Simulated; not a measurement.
# EuCd2P2 (P-3m1): notebook

Runs on EuCd2P2. Level: PBE. Tasks: single point.

Program: an electronic-structure code. These are calculated values, not measurements. Logs are shortened: lines on timing, memory, paths and dates and some standing lists are left out, and cuts for length are marked.

## (1) Starting point

Symmetry: P-3m1, No. 164, trigonal system. The conventional cell has a = 4.340 Å, b = 4.340 Å, c = 7.133 Å, α = 90.00°, β = 90.00°, γ = 120.00°. Eu (site symmetry -3m) is surrounded by 6 P at 3.06 Å. Cd (site symmetry 3m) is surrounded by 4 P at 2.64 to 2.79 Å. P (site symmetry 3m) is surrounded by 4 Cd at 2.64 to 2.79 Å.

The cell is a database's computed one.

## (2) Single point, PBE, collinear spin, ferromagnetic start

input.yaml

```yaml
crystal:
  lattice:
    - [4.3397285508, 0.0, 0.0]
    - [-2.1698642754, 3.7583151705, 0.0]
    - [0.0, 0.0, 7.13261692]
  atoms:
    - { symbol: Eu, position: [0.0, 0.0, 0.0], spin: 7.0 }
    - { symbol: Cd, position: [0.3333333333, 0.6666666667, 0.63840882] }
    - { symbol: Cd, position: [0.6666666667, 0.3333333333, 0.36159118] }
    - { symbol: P, position: [0.3333333333, 0.6666666667, 0.24702766] }
    - { symbol: P, position: [0.6666666667, 0.3333333333, 0.75297234] }
hamiltonian:
  xc: pbe
  pseudopotentials: { kind: paw }
magnetization:
  spin_polarized: true
kpoints:
  mp_grid: { grid: [7, 7, 4] }
scf:
  occupations: { method: gaussian, width: 0.013 }
output:
  forces: true
  stress: true
  eigenvalues: true
```

Potentials or basis: built-in PAW.

Launch:

```
dft run input.yaml --threads 2 --pin off --max-ram 5632MiB --backend cpu --events-out ev --progress --plain --runs-dir out
```

The program printed:

```text
Warning: RAYON_NUM_THREADS=2 ignored (pool sized by the plan → 2); use --threads N
Engine: dft, aarch64-unknown-linux-gnu
Pseudopotentials: kind: paw
Pseudopotential: Eu, paw, valence charge 17, recommended cutoff 420 eV (normal), Eu.paw
Pseudopotential: Cd, paw, valence charge 20, recommended cutoff 420 eV (normal), Cd.paw
Pseudopotential: P, paw, valence charge 5, recommended cutoff 420 eV (normal), P.paw
Functional definition: PBE
  parameter kappa = 0.804
  parameter beta = 0.06672455060314922
  exchange = pbe_x(kappa = kappa, mu = beta*pi^2/3)
  correlation = pbe_c(beta = beta)
Crystal: 5 atoms, lattice volume = 116.333 Å³
Basis set: ecut = 420 eV, 2273 PW (Γ), exchange–correlation on 60×60×96 points (8 copies of the dense FFT grid, shifted against one another)
Bands: 45, of which v1, the nominal top of the filled ones, is band 34 counted from 1 (33 counted from 0)
Symmetry: 12 space group operations
Space group: P-3m1 (ITA 164), of the structure as read, at distance tolerance 4.9e-5 Å
Magnetic group: BNS 164.85 (UNI 1315), of the structure as read, at distance tolerance 4.9e-5 Å
k-points: 28 of 196
Non-local potential: Eu, projectors of the file, l = 0: 3, l = 1: 2, l = 2: 2, l = 3: 3
Non-local potential: Cd, projectors of the file, l = 0: 3, l = 1: 2, l = 2: 2, l = 3: 1
Non-local potential: P, projectors of the file, l = 0: 2, l = 1: 2, l = 2: 2
PAW form: soft (Blöchl's): semilocal exchange-correlation on the pseudo side does not see the compensation charge
PAW one-centre angular grid: Eu, 590 points (default); XC on 64 Gauss nodes
PAW one-centre angular grid: Cd, 590 points (default); XC on 64 Gauss nodes
PAW one-centre angular grid: P, 110 points (default); XC on 64 Gauss nodes
Initial density: superposition of atomic densities (chi_scale 0.1, normalization cell)
Starting moments: Σ|m| = 7 μB on 1 of 5 sites
Initial wavefunctions: pseudopotential atomic-orbital guess
Functional: x = pbe(κ = 0.804, μ = 0.2195149727645171), c = pbe(β = 0.06672455060314922)
SCF iter   1: F=—  HF=-26790.346675 eV  |F-HF|=—  |Δ(HF+E_count)|=         —  Δρ=3.52e-2 (↑3.52e-2 ↓2.44e-2)  dr2=6.97e0  dr2_m=4.23e-1  M=6.990 μB ∫|m|=7.101 μB  β_m=0.30  ethr=3.10e-3  ⟨swp⟩=6.4  Hψ=9379  notcnv=0
Mixer restart at iter 1: flushing history
preconditioner: auto → Kerker (q_TF=auto, 2.489 Å⁻¹)  [metal: Δε(μ)=0.006 eV  Ē_g=10.613 eV  σ=0.013 eV  W_gap=0.25  n_scr=34 (ndim 8)  ℏωp=24.1 eV  f_vac=0.010  D(μ)=6.05/eV (n_scr^D=54)]
spin=Collinear: Kerker preconditioning applied to the charge; magnetization (m = ρ↑ − ρ↓) channel mixes plain (no charge-response kernel on spin).
SCF iter   2: F=—  HF=-26790.025181 eV  |F-HF|=—  |Δ(HF+E_count)|=   3.21e-1  Δρ=2.35e-2 (↑2.35e-2 ↓1.74e-2)  dr2=4.06e0  dr2_m=1.84e-1  M=6.990 μB ∫|m|=7.107 μB  β_m=0.58  ethr=3.10e-3  ⟨swp⟩=2.5  Hψ=3795  notcnv=0  defer=171
SCF iter   3: F=—  HF=-26789.803804 eV  |F-HF|=—  |Δ(HF+E_count)|=   2.21e-1  Δρ=1.41e-2 (↑1.41e-2 ↓4.98e-3)  dr2=8.30e-1  dr2_m=4.62e-2  M=6.990 μB ∫|m|=7.155 μB  β_m=0.58  ethr=3.10e-3  ⟨swp⟩=3.3  Hψ=4430  notcnv=0  defer=173
SCF iter   4: F=—  HF=-26789.909365 eV  |F-HF|=—  |Δ(HF+E_count)|=   1.06e-1  Δρ=3.64e-3 (↑3.64e-3 ↓3.07e-3)  dr2=1.66e-1  dr2_m=1.17e-3  M=6.990 μB ∫|m|=7.148 μB  β_m=0.74  ethr=1.24e-3  ⟨swp⟩=3.6  Hψ=5213  notcnv=0  defer=208
SCF iter   5: F=—  HF=-26789.903680 eV  |F-HF|=—  |Δ(HF+E_count)|=   5.69e-3  Δρ=1.81e-3 (↑1.81e-3 ↓1.50e-3)  dr2=3.88e-2  dr2_m=1.72e-4  M=6.990 μB ∫|m|=7.133 μB  β_m=0.79  ethr=2.48e-4  ⟨swp⟩=3.7  Hψ=5022  notcnv=0  defer=207
SCF iter   6: F=—  HF=-26789.893402 eV  |F-HF|=—  |Δ(HF+E_count)|=   1.03e-2  Δρ=1.63e-3 (↑1.63e-3 ↓7.50e-4)  dr2=6.25e-3  dr2_m=5.37e-4  M=6.990 μB ∫|m|=7.114 μB  β_m=0.89  ethr=5.80e-5  ⟨swp⟩=4.0  Hψ=4972  notcnv=0  defer=215
SCF iter   7: F=—  HF=-26789.898757 eV  |F-HF|=—  |Δ(HF+E_count)|=   5.35e-3  Δρ=5.13e-4 (↑5.13e-4 ↓2.89e-4)  dr2=1.30e-3  dr2_m=3.06e-5  M=6.984 μB ∫|m|=7.105 μB  β_m=0.95  ethr=9.33e-6  ⟨swp⟩=3.1  Hψ=4829  notcnv=0  defer=220
SCF iter   8: F=—  HF=-26789.899242 eV  |F-HF|=—  |Δ(HF+E_count)|=   4.85e-4  Δρ=1.42e-4 (↑1.38e-4 ↓1.42e-4)  dr2=2.51e-4  dr2_m=2.90e-7  M=6.981 μB ∫|m|=7.104 μB  β_m=0.97  ethr=1.94e-6  ⟨swp⟩=2.6  Hψ=4463  notcnv=0  defer=224
SCF iter   9: F=—  HF=-26789.899355 eV  |F-HF|=—  |Δ(HF+E_count)|=   1.14e-4  Δρ=9.71e-5 (↑9.71e-5 ↓5.48e-5)  dr2=4.33e-5  dr2_m=2.00e-6  M=6.980 μB ∫|m|=7.103 μB  β_m=0.99  ethr=3.75e-7  ⟨swp⟩=2.0  Hψ=3551  notcnv=0  defer=224
SCF iter  10: F=—  HF=-26789.901936 eV  |F-HF|=—  |Δ(HF+E_count)|=   2.58e-3  Δρ=4.53e-5 (↑4.53e-5 ↓1.62e-5)  dr2=3.15e-6  dr2_m=5.19e-7  M=6.980 μB ∫|m|=7.103 μB  β_m=0.99  ethr=6.46e-8  ⟨swp⟩=2.2  Hψ=4275  notcnv=0  defer=224
SCF iter  11: F=—  HF=-26789.901940 eV  |F-HF|=—  |Δ(HF+E_count)|=   3.95e-6  Δρ=2.08e-5 (↑2.08e-5 ↓6.72e-6)  dr2=6.18e-7  dr2_m=1.08e-7  M=6.980 μB ∫|m|=7.103 μB  β_m=1.00  ethr=4.71e-9  ⟨swp⟩=2.1  Hψ=4053  notcnv=0  defer=224
SCF iter  12: F=—  HF=-26789.901941 eV  |F-HF|=—  |Δ(HF+E_count)|=   9.82e-7  Δρ=7.62e-6 (↑7.62e-6 ↓1.85e-6)  dr2=1.01e-7  dr2_m=1.40e-8  M=6.980 μB ∫|m|=7.103 μB  β_m=1.00  ethr=9.22e-10  ⟨swp⟩=2.2  Hψ=3972  notcnv=0  defer=228
SCF iter  13: F=—  HF=-26789.901941 eV  |F-HF|=—  |Δ(HF+E_count)|=   4.87e-8  Δρ=1.06e-6 (↑1.06e-6 ↓8.74e-7)  dr2=3.07e-9  dr2_m=1.96e-10  M=6.980 μB ∫|m|=7.103 μB  β_m=0.95  ethr=1.51e-10  ⟨swp⟩=2.4  Hψ=4054  notcnv=0  defer=228
SCF iter  14: F=-26789.901941 eV  HF=-26789.901941 eV  |F-HF|=8.09e-8  |Δ(HF+E_count)|=   9.81e-9  Δρ=7.77e-6 (↑7.77e-6 ↓6.46e-7)  dr2=7.92e-8  dr2_m=1.61e-8  M=6.980 μB ∫|m|=7.103 μB  ethr=4.58e-12  ⟨swp⟩=10.7  Hψ=12566  notcnv=0
SCF 1 converged in 14 iterations: F = -26789.901941 eV  dr2 = 7.92e-8
SCF converged after 14 iterations
Magnetization: 6.9803 μB (36.9901 up, 30.0099 down)
Absolute magnetization: 7.1065 μB (∫|ρ↑−ρ↓|, with the PAW one-centre terms)
Spin contamination: 0.0176 ħ² per cell (⟨S²⟩ above its minimum at these occupations)
Per-site moments (μB) at R_I (Å): [(6.777905151510009, 1.2635049864172105), (0.0027797727925251603, 1.08711258216985), (0.002779772792524979, 1.0871125821698497), (-0.02171470557845328, 1.0871125821698497), (-0.021714705578453203, 1.08711258216985)]
Free energy (F): -26789.901941 eV
Harris-Foulkes:  -26789.901941 eV  (|F-HF|=8.09e-8)
Internal energy: -26789.901826 eV  (E = F + TS)
E sigma→0 (E₀):  -26789.901883 eV
Entropy (-TS):   -0.000115 eV (-0.023 meV/atom)
Fermi energy:    11.548694 eV
--- Per-component energies (eV) ---
  E_band       = -882.826015
  E_kinetic    = 1501.975881
  E_local      = -9461.834351  (includes V_loc(G=0)·N_el)
  E_nonlocal   = 605.449476
  E_hartree    = 4277.824398
  E_xc         = -655.800359
  E_vxc        = -770.525690  (∫ρ·V_xc dr)
  E_paw        = -15690.832470  (= ΣΔE_a)
  E_vpaw       = -1313.550613  (= ΣTr[D̂ρ^β])
  E_aug_tail   = 0.000032  (compensation charges beyond the density's cutoff)
  E_ewald      = -7366.684432
  E_smearing   = -0.000115  (= −TS)
  E_closure    = 0.000000  (closes the sum)
  Σ components = -26789.901941   (vs F -26789.901941, Δ=0.00e0)
--- Forces (eV/Å), atoms counted from 1 ---
  atom   1  Eu    -0.00000000     0.00000000     0.00000000
  atom   2  Cd     0.00000000    -0.00000000     0.01524136
  atom   3  Cd     0.00000000     0.00000000    -0.01524136
  atom   4  P      0.00000000    -0.00000000    -0.15624885
  atom   5  P      0.00000000     0.00000000     0.15624885
  max |Σ_I F_I| component: 1.85e-17 eV/Å
--- Stress (GPa, compression-positive) ---
        0.629193      -0.000000       0.000000
        0.000000       0.629193       0.000000
        0.000000       0.000000       0.132305
  P = ⅓ Tr σ = 0.4636 GPa (4.636 kbar)
--- Band table (eV; the first three rows and the last of 56) ---
  k-point 0 ↑: bands = ["-91.8704", "-91.8694", "-52.9376", "-52.9304", "-52.9300", "-52.9300", "-52.9244", "-52.9244", "-29.8979", "-8.7915", "-8.6436", "-8.6436", "-0.3149", "0.2991", "1.8198", "1.8198", "1.8468", "1.8468", "2.1716", "2.1716", "2.3238", "2.4885", "2.4885", "2.6395", "5.8294", "9.1900", "9.1900", "10.1122", "10.2612", "10.2612", "11.1498", "11.2402", "11.2402", "11.2973", "11.3098", "11.5578", "11.6379", "11.6379", "11.8763", "12.6401", "12.9651", "12.9651", "14.1613", "14.1613", "15.4330"]
  k-point 1 ↑: bands = ["-91.8704", "-91.8694", "-52.9377", "-52.9304", "-52.9300", "-52.9300", "-52.9244", "-52.9244", "-29.8979", "-8.7921", "-8.6436", "-8.6436", "-0.2100", "0.2360", "1.8154", "1.8154", "1.8516", "1.8516", "2.1760", "2.1760", "2.3077", "2.4465", "2.4828", "2.4828", "6.2942", "9.3075", "9.3075", "9.3749", "10.0892", "10.0892", "11.0727", "11.2411", "11.2411", "11.2686", "11.2973", "11.5431", "11.5431", "11.6410", "12.2624", "13.0312", "13.0312", "13.2298", "14.3972", "14.3972", "15.6323"]
  k-point 2 ↑: bands = ["-91.8704", "-91.8694", "-52.9376", "-52.9304", "-52.9300", "-52.9300", "-52.9244", "-52.9244", "-29.8979", "-8.7927", "-8.6436", "-8.6436", "-0.0081", "0.0768", "1.8113", "1.8113", "1.8563", "1.8563", "2.1802", "2.1802", "2.2159", "2.3535", "2.4770", "2.4770", "6.8922", "8.6448", "9.5228", "9.5228", "9.8183", "9.8183", "11.1192", "11.2417", "11.2417", "11.2971", "11.2973", "11.4177", "11.4799", "11.4799", "12.5727", "13.0152", "13.0152", "14.4184", "14.8597", "15.1205", "15.1205"]
  k-point 27 ↓: bands = ["-91.8689", "-91.8687", "-52.9341", "-52.9334", "-52.9305", "-52.9249", "-52.9243", "-52.9234", "-26.8138", "-6.5317", "-6.4715", "-6.4621", "0.3175", "0.3709", "1.9283", "2.0262", "2.0346", "2.1257", "2.1367", "2.2099", "2.2508", "2.4050", "2.9099", "3.0957", "6.1343", "6.2421", "7.6265", "8.3170", "8.8302", "9.2423", "12.8628", "13.0682", "14.2270", "14.4896", "14.7918", "14.8089", "15.7336", "15.8527", "15.9507", "16.0844", "16.1373", "16.1644", "16.2066", "16.4177", "17.2719"]
```

Wall time 14 s (2 threads of Arm Neoverse V2, shared host); peak memory 0.54 GiB.

Results:

```
Free energy            : -26789.9019 eV
Pressure               : 0.5 GPa
Largest force          : 0.156 eV/Å
Band gap on the k mesh : none (metal or under the smearing width)
Net moment             : 6.98 μB per cell
Absolute moment        : 7.11 μB per cell
Site moments           : Eu +6.78; Cd +0.00; P -0.02 μB
```

Forces in eV/Å, atoms in the order of the input:
```
Eu   0.000  0.000  0.000
Cd   0.000  0.000  0.015
Cd   0.000  0.000 -0.015
P    0.000  0.000 -0.156
P    0.000  0.000  0.156
```

Levels at points of the mesh, in eV from the Fermi level:
Spin up:
```csv
k point,band 35,band 36,band 37,band 38,band 39,band 40
"(0.00, 0.00, 0.00)",-0.24,0.01,0.09,0.09,0.33,1.09
"(0.00, 0.00, -0.50)",-0.25,-0.13,-0.07,-0.07,1.02,1.47
```
Spin down:
```tsv
k point	band 28	band 29	band 30	band 31	band 32	band 33
(0.00, 0.00, 0.00)	-1.15	-1.02	-1.02	-0.07	0.14	1.62
(0.00, 0.00, -0.50)	-1.88	-1.59	-1.59	0.02	1.01	2.02
```

Caveat: spin-orbit coupling is left out, which moves the levels of the heavy elements; a cell with one magnetic atom can't hold antiferromagnetic order, which such compounds often take; without U or exact exchange the f levels are misplaced, which can close gaps and shift moments and volumes. The state reached can hang on the start; a lower one may exist.

## (3) Single point, PBE, collinear spin, ferromagnetic start

Edit input.yaml of step 2 so:

```diff
@@ -19,3 +19,3 @@
 scf:
-  occupations: { method: gaussian, width: 0.013 }
+  occupations: { method: gaussian, width: 0.014 }
 output:
```

Potentials or basis: built-in PAW.

Launch:

```
dft run input.yaml --threads 2 --pin off --max-ram 5632MiB --backend cpu --events-out ev --progress --plain --runs-dir out
```

It took 14 s on 2 threads of Arm Neoverse V2, shared host; peak memory 0.55 GiB.

Results (log left out):

* Free energy: -26789.9019 eV
* Pressure: 0.5 GPa
* Largest force: 0.156 eV/Å
* Band gap on the k mesh: none (metal or under the smearing width)
* Net moment: 6.98 μB per cell
* Absolute moment: 7.11 μB per cell
* Site moments: Eu +6.78; Cd +0.00; P -0.02 μB

Forces in eV/Å, atoms in the order of the input:
```
Eu   0.000  0.000  0.000
Cd   0.000  0.000  0.015
Cd   0.000  0.000 -0.015
P    0.000  0.000 -0.156
P    0.000  0.000  0.156
```

Stress tensor (GPa, compression positive):
```
0.63 0.00 0.00
0.00 0.63 0.00
0.00 0.00 0.13
```

Levels at points of the mesh, in eV from the Fermi level:
Spin up:
```
            k point  band 35  band 36  band 37  band 38  band 39  band 40
 (0.00, 0.00, 0.00)    -0.24     0.01     0.09     0.09     0.33     1.09
(0.00, 0.00, -0.50)    -0.25    -0.13    -0.07    -0.07     1.02     1.47
```
Spin down:
```
            k point  band 28  band 29  band 30  band 31  band 32  band 33
 (0.00, 0.00, 0.00)    -1.15    -1.02    -1.02    -0.07     0.14     1.62
(0.00, 0.00, -0.50)    -1.88    -1.59    -1.59     0.02     1.01     2.02
```

Caveat: spin-orbit coupling is left out, which moves the levels of the heavy elements; a cell with one magnetic atom can't hold antiferromagnetic order, which such compounds often take; without U or exact exchange the f levels are misplaced, which can close gaps and shift moments and volumes.
